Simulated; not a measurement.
# BiO (R3m): a series of runs

Runs on BiO. Level: PBE. Tasks: single point, equation of state.

All numbers are computed with an electronic-structure code; they aren't measurements. Logs are shortened: lines on timing, memory, paths and dates and some standing lists are left out, and cuts for length are marked.

### 1 Starting point

The structure is trigonal, space group R3m (No. 160). The conventional cell has a = 4.000 Å, b = 4.000 Å, c = 9.367 Å, α = 90.00°, β = 90.00°, γ = 120.00°. Around Bi (site symmetry 3m) lie 4 O at 2.41 to 2.44 Å. O (site symmetry 3m) is surrounded by 4 Bi at 2.41 to 2.44 Å.

The cell comes from a database or a generator and needn't be the stable form of this composition.

### 2 Single point, PBE, 20.33 Å³/atom (volume scaled by 0.94)

input.yaml reads:

```yaml
crystal:
  lattice:
    - [1.9590728313, 1.1310712265, 3.0585898092]
    - [-1.9590728313, 1.1310712265, 3.0585898092]
    - [0.0, -2.262142453, 3.0585898092]
  atoms:
    - { symbol: Bi, position: [0.007272, 0.007272, 0.007272] }
    - { symbol: O, position: [0.267728, 0.267728, 0.267728] }
hamiltonian:
  xc: pbe
  pseudopotentials: { kind: paw }
kpoints:
  mp_grid: { grid: [8, 8, 8] }
scf:
  occupations: { method: fermi_dirac, width: 0.05 }
output:
  forces: true
  stress: true
  eigenvalues: true
```

Potentials or basis: built-in PAW.

On the command line:

```sh
$ dft run input.yaml --threads 2 --pin off --max-ram 5632MiB --backend cpu --events-out ev --progress --plain --runs-dir out
```

Log:

```text
Warning: RAYON_NUM_THREADS=2 ignored (pool sized by the plan → 2); use --threads N
Engine: dft, aarch64-unknown-linux-gnu
Pseudopotentials: kind: paw
Pseudopotential: Bi, paw, valence charge 15, recommended cutoff 420 eV (normal), Bi.paw
Pseudopotential: O, paw, valence charge 6, recommended cutoff 420 eV (normal), O.paw
Functional definition: PBE
  parameter kappa = 0.804
  parameter beta = 0.06672455060314922
  exchange = pbe_x(kappa = kappa, mu = beta*pi^2/3)
  correlation = pbe_c(beta = beta)
Crystal: 2 atoms, lattice volume = 40.664 Å³
Basis set: ecut = 420 eV, 827 PW (Γ), exchange–correlation on 54×54×54 points (8 copies of the dense FFT grid, shifted against one another)
Bands: 15, of which v1, the nominal top of the filled ones, is band 11 counted from 1 (10 counted from 0)
Symmetry: 6 space group operations
Space group: R3m (ITA 160), of the structure as read, at distance tolerance 3.4e-5 Å
k-points: 65 of 512 (time reversal used)
Non-local potential: Bi, projectors of the file, l = 0: 2, l = 1: 2, l = 2: 2, l = 3: 2
Non-local potential: O, projectors of the file, l = 0: 2, l = 1: 2, l = 2: 1
PAW form: soft (Blöchl's): semilocal exchange-correlation on the pseudo side does not see the compensation charge
PAW one-centre angular grid: Bi, 590 points (default); XC on 64 Gauss nodes
PAW one-centre angular grid: O, 110 points (default); XC on 64 Gauss nodes
Initial density: superposition of atomic densities (neutral atoms: chi_scale 0, normalization atom), corrected by the library's trained network
Initial wavefunctions: pseudopotential atomic-orbital guess
Functional: x = pbe(κ = 0.804, μ = 0.2195149727645171), c = pbe(β = 0.06672455060314922)
SCF iter   1: F=—  HF=-12962.476639 eV  |F-HF|=—  |Δ(HF+E_count)|=         —  Δρ=6.50e-3  dr2=2.12e-2  ethr=1.77e-3  ⟨swp⟩=5.8  Hψ=5129  notcnv=0
preconditioner: auto → LDOS  [metal: Δε(μ)=0.062 eV  Ē_g=20.440 eV  σ=0.050 eV  W_gap=0.28  n_scr=14 (ndim 8)  ℏωp=26.7 eV  f_vac=0.020  D(μ)=1.24/eV (n_scr^D=14)  β→1.0]
SCF iter   2: F=—  HF=-12962.472205 eV  |F-HF|=—  |Δ(HF+E_count)|=   4.43e-3  Δρ=1.33e-3  dr2=5.76e-4  ethr=1.01e-4  ⟨swp⟩=2.8  Hψ=2028  notcnv=0
SCF iter   3: F=—  HF=-12962.472086 eV  |F-HF|=—  |Δ(HF+E_count)|=   1.19e-4  Δρ=8.04e-4  dr2=2.59e-4  ethr=2.75e-6  ⟨swp⟩=2.0  Hψ=1652  notcnv=0
SCF iter   4: F=—  HF=-12962.472012 eV  |F-HF|=—  |Δ(HF+E_count)|=   7.39e-5  Δρ=1.84e-4  dr2=1.86e-5  ethr=1.23e-6  ⟨swp⟩=2.0  Hψ=1576  notcnv=0
SCF iter   5: F=—  HF=-12962.471996 eV  |F-HF|=—  |Δ(HF+E_count)|=   1.59e-5  Δρ=6.54e-5  dr2=2.04e-6  ethr=8.88e-8  ⟨swp⟩=2.4  Hψ=1587  notcnv=0
SCF iter   6: F=—  HF=-12962.471996 eV  |F-HF|=—  |Δ(HF+E_count)|=   1.14e-7  Δρ=1.48e-5  dr2=1.01e-7  ethr=9.71e-9  ⟨swp⟩=2.0  Hψ=1536  notcnv=0
SCF iter   7: F=-12962.471996 eV  HF=-12962.471996 eV  |F-HF|=6.07e-9  |Δ(HF+E_count)|=   3.32e-8  Δρ=4.43e-6  dr2=8.51e-9  ethr=4.76e-10  ⟨swp⟩=5.7  Hψ=4226  notcnv=0
SCF 1 converged in 7 iterations: F = -12962.471996 eV  dr2 = 8.51e-9
SCF converged after 7 iterations
Free energy (F): -12962.471996 eV
Harris-Foulkes:  -12962.471996 eV  (|F-HF|=6.07e-9)
Internal energy: -12962.460584 eV  (E = F + TS)
E sigma→0 (E₀):  -12962.466290 eV
Entropy (-TS):   -0.011412 eV (-5.706 meV/atom)
Fermi energy:    10.960551 eV
--- Per-component energies (eV) ---
  E_band       = -100.866989
  E_kinetic    = 476.057973
  E_local      = -1839.839593  (includes V_loc(G=0)·N_el)
  E_nonlocal   = 610.758553
  E_hartree    = 606.121133
  E_xc         = -226.006823
  E_vxc        = -239.356263  (∫ρ·V_xc dr)
  E_paw        = -10820.047463  (= ΣΔE_a)
  E_vpaw       = -320.730903  (= ΣTr[D̂ρ^β])
  E_aug_tail   = 0.001883  (compensation charges beyond the density's cutoff)
  E_ewald      = -1769.506246
  E_smearing   = -0.011412  (= −TS)
  E_closure    = -0.000000  (closes the sum)
  Σ components = -12962.471996   (vs F -12962.471996, Δ=0.00e0)
--- Forces (eV/Å), atoms counted from 1 ---
  atom   1  Bi     0.00000000     0.00000000    -0.01573719
  atom   2  O      0.00000000    -0.00000000     0.01573980
  max |Σ_I F_I| component: 2.62e-6 eV/Å
--- Stress (GPa, compression-positive) ---
        6.320945       0.000000       0.000000
        0.000000       6.320945       0.000000
        0.000000      -0.000000       5.659552
  P = ⅓ Tr σ = 6.1005 GPa (61.005 kbar)
--- Band table (eV; the first three rows and the last of 65) ---
  k-point 0: bands = ["-12.9801", "-12.9801", "-12.9579", "-12.9242", "-12.9242", "-9.1979", "0.6543", "6.2996", "6.2996", "6.5610", "13.2150", "13.2150", "13.5724", "16.6037", "20.9923"]
  k-point 1: bands = ["-12.9935", "-12.9750", "-12.9537", "-12.9243", "-12.9229", "-9.0905", "0.4673", "6.2089", "6.3388", "6.4822", "12.3316", "13.3634", "13.5902", "17.7607", "20.4071"]
  k-point 2: bands = ["-13.0275", "-12.9665", "-12.9490", "-12.9205", "-12.9122", "-8.8141", "-0.0043", "6.0030", "6.2667", "6.3688", "11.3916", "13.6509", "13.6723", "18.1353", "20.0360"]
  k-point 64: bands = ["-13.0820", "-12.9657", "-12.9657", "-12.8888", "-12.8888", "-8.3152", "-0.2960", "5.6069", "5.7338", "5.7338", "11.3612", "13.3935", "13.3935", "17.3374", "20.8692"]
```

It took 2.1 s on 2 threads of Arm Neoverse V1, shared host; peak memory 0.34 GiB.

What came out:

```yaml
Free_energy: -12962.4720 eV
Pressure: 6.1 GPa
Largest_force: 0.016 eV/Å
Band_gap_on_the_k_mesh: none (metal or under the smearing width)
```

Caveat: the pressure holds a Pulay correction of +0.3 GPa for the finite cutoff; spin-orbit coupling is left out, which moves the levels of the heavy elements; an odd number of electrons without spin polarisation forces a metal; a magnetic or distorted state may lie lower.

### 3 Single point, PBE, 20.76 Å³/atom (volume scaled by 0.96)

Changes to input.yaml since step 2:

```diff
@@ -2,5 +2,5 @@
   lattice:
-    - [1.9590728313, 1.1310712265, 3.0585898092]
-    - [-1.9590728313, 1.1310712265, 3.0585898092]
-    - [0.0, -2.262142453, 3.0585898092]
+    - [1.9728695734, 1.1390367793, 3.0801298838]
+    - [-1.9728695734, 1.1390367793, 3.0801298838]
+    - [0.0, -2.2780735586, 3.0801298838]
   atoms:
@@ -19 +19,5 @@
   eigenvalues: true
+  write_density: true
+  write_potential: true
+  elf: true
+  volumetric_format: npy
```

Potentials or basis: built-in PAW.

On the command line:

```sh
$ dft run input.yaml --threads 2 --pin off --max-ram 5632MiB --backend cpu --events-out ev --progress --plain --runs-dir out
```

Run time: 3 s. Hardware: 2 threads of Arm Neoverse V1, shared host; peak memory 0.34 GiB.

Results (log left out):

```yaml
Free_energy: -12962.4992 eV
Pressure: 4.0 GPa
Largest_force: 0.005 eV/Å
Band_gap_on_the_k_mesh: none (metal or under the smearing width)
```

Caveat: the pressure holds a Pulay correction of +0.3 GPa for the finite cutoff; spin-orbit coupling is left out, which moves the levels of the heavy elements; an odd number of electrons without spin polarisation forces a metal; a magnetic or distorted state may lie lower.

### 4 Single point, PBE, 21.20 Å³/atom (volume scaled by 0.98)

input.yaml reads:

```yaml
crystal:
  lattice:
    - [1.9864760004, 1.1468924536, 3.1013728301]
    - [-1.9864760004, 1.1468924536, 3.1013728301]
    - [0.0, -2.2937849072, 3.1013728301]
  atoms:
    - { symbol: Bi, position: [0.007272, 0.007272, 0.007272] }
    - { symbol: O, position: [0.267728, 0.267728, 0.267728] }
hamiltonian:
  xc: pbe
  pseudopotentials: { kind: paw }
kpoints:
  mp_grid: { grid: [8, 8, 8] }
scf:
  occupations: { method: fermi_dirac, width: 0.05 }
output:
  forces: true
  stress: true
  eigenvalues: true
```

On the command line:

```sh
$ dft run input.yaml --threads 2 --pin off --max-ram 5632MiB --backend cpu --events-out ev --progress --plain --runs-dir out
```

It took 2.1 s on 2 threads of Arm Neoverse V1, shared host; peak memory 0.34 GiB.

It converged, with:

```
Free energy            : -12962.5155 eV
Pressure               : 2.1 GPa
Largest force          : 0.005 eV/Å
Band gap on the k mesh : none (metal or under the smearing width)
```

Caveat: the pressure holds a Pulay correction of +0.3 GPa for the finite cutoff; spin-orbit coupling is left out, which moves the levels of the heavy elements; an odd number of electrons without spin polarisation forces a metal; a magnetic or distorted state may lie lower.

### 5 Single point, PBE, 21.63 Å³/atom

Changes to input.yaml since step 4:

```diff
@@ -2,5 +2,5 @@
   lattice:
-    - [1.9864760004, 1.1468924536, 3.1013728301]
-    - [-1.9864760004, 1.1468924536, 3.1013728301]
-    - [0.0, -2.2937849072, 3.1013728301]
+    - [1.9998985427, 1.154641962, 3.1223286876]
+    - [-1.9998985427, 1.154641962, 3.1223286876]
+    - [0.0, -2.309283924, 3.1223286876]
   atoms:
```

On the command line:

```sh
$ dft run input.yaml --threads 2 --pin off --max-ram 5632MiB --backend cpu --events-out ev --progress --plain --runs-dir out
```

It took 2.2 s on 2 threads of Arm Neoverse V1, shared host; peak memory 0.34 GiB.

Results (log left out):

```yaml
Free_energy: -12962.5223 eV
Pressure: 0.4 GPa
Largest_force: 0.014 eV/Å
Band_gap_on_the_k_mesh: none (metal or under the smearing width)
```

Caveat: spin-orbit coupling is left out, which moves the levels of the heavy elements; an odd number of electrons without spin polarisation forces a metal; a magnetic or distorted state may lie lower.

### 6 Single point, PBE, 22.06 Å³/atom (volume scaled by 1.02)

Changes to input.yaml since step 5:

```diff
@@ -2,5 +2,5 @@
   lattice:
-    - [1.9998985427, 1.154641962, 3.1223286876]
-    - [-1.9998985427, 1.154641962, 3.1223286876]
-    - [0.0, -2.309283924, 3.1223286876]
+    - [2.0131432899, 1.1622888204, 3.1430069636]
+    - [-2.0131432899, 1.1622888204, 3.1430069636]
+    - [0.0, -2.3245776407, 3.1430069636]
   atoms:
@@ -19 +19,5 @@
   eigenvalues: true
+  write_density: true
+  write_potential: true
+  elf: true
+  volumetric_format: npy
```

Potentials or basis: built-in PAW.

On the command line:

```sh
$ dft run input.yaml --threads 2 --pin off --max-ram 5632MiB --backend cpu --events-out ev --progress --plain --runs-dir out
```

Wall time 2.9 s (2 threads of Arm Neoverse V1, shared host); peak memory 0.35 GiB.

It converged, with:

| Property | Result |
| --- | --- |
| Free energy | -12962.5204 eV |
| Pressure | -1.1 GPa |
| Largest force | 0.022 eV/Å |
| Band gap on the k mesh | none (metal or under the smearing width) |

Caveat: spin-orbit coupling is left out, which moves the levels of the heavy elements; an odd number of electrons without spin polarisation forces a metal; a magnetic or distorted state may lie lower.

### 7 Single point, PBE, 22.50 Å³/atom (volume scaled by 1.04)

Changes to input.yaml since step 6:

```diff
@@ -2,5 +2,5 @@
   lattice:
-    - [2.0131432899, 1.1622888204, 3.1430069636]
-    - [-2.0131432899, 1.1622888204, 3.1430069636]
-    - [0.0, -2.3245776407, 3.1430069636]
+    - [2.0262160152, 1.1698363618, 3.1634166717]
+    - [-2.0262160152, 1.1698363618, 3.1634166717]
+    - [0.0, -2.3396727237, 3.1634166717]
   atoms:
```

On the command line:

```sh
$ dft run input.yaml --threads 2 --pin off --max-ram 5632MiB --backend cpu --events-out ev --progress --plain --runs-dir out
```

Run time: 3 s. Hardware: 2 threads of Arm Neoverse V1, shared host; peak memory 0.35 GiB.

The run converged. Its results:

```yaml
Free_energy: -12962.5107 eV
Pressure: -2.5 GPa
Largest_force: 0.030 eV/Å
Band_gap_on_the_k_mesh: none (metal or under the smearing width)
```

Caveat: spin-orbit coupling is left out, which moves the levels of the heavy elements; an odd number of electrons without spin polarisation forces a metal; a magnetic or distorted state may lie lower.

### 8 Single point, PBE, 22.93 Å³/atom (volume scaled by 1.06)

input.yaml reads:

```yaml
crystal:
  lattice:
    - [2.0391221977, 1.1772877498, 3.1835663657]
    - [-2.0391221977, 1.1772877498, 3.1835663657]
    - [0.0, -2.3545754995, 3.1835663657]
  atoms:
    - { symbol: Bi, position: [0.007272, 0.007272, 0.007272] }
    - { symbol: O, position: [0.267728, 0.267728, 0.267728] }
hamiltonian:
  xc: pbe
  pseudopotentials: { kind: paw }
kpoints:
  mp_grid: { grid: [8, 8, 8] }
scf:
  occupations: { method: fermi_dirac, width: 0.05 }
output:
  forces: true
  stress: true
  eigenvalues: true
```

On the command line:

```sh
$ dft run input.yaml --threads 2 --pin off --max-ram 5632MiB --backend cpu --events-out ev --progress --plain --runs-dir out
```

It took 2.3 s on 2 threads of Arm Neoverse V1, shared host; peak memory 0.35 GiB.

The run converged. Its results:

```yaml
Free_energy: -12962.4941 eV
Pressure: -3.7 GPa
Largest_force: 0.037 eV/Å
Band_gap_on_the_k_mesh: none (metal or under the smearing width)
```

Caveat: spin-orbit coupling is left out, which moves the levels of the heavy elements; an odd number of electrons without spin polarisation forces a metal; a magnetic or distorted state may lie lower.

### 9 Equation of state, PBE

Potentials or basis: built-in PAW.

This step only gathers the single runs of the series.

Results:

```
Equilibrium volume                        : 21.75 Å³/atom
Bulk modulus at fixed shape and positions : 78 GPa
Pressure derivative of the bulk modulus   : 4.4
```

Energy against volume, from the lowest point:
```tsv
volume (Å³/atom)	energy (meV/atom)
20.332	25.15
20.765	11.55
21.197	3.40
21.630	0.00
22.063	0.95
22.495	5.79
22.928	14.10
```

Caveat: the cell was scaled at fixed shape and fractional positions, which overstates the stiffness of a crystal with free parameters, most of all of layers and chains; spin-orbit coupling is left out, which moves the levels of the heavy elements.
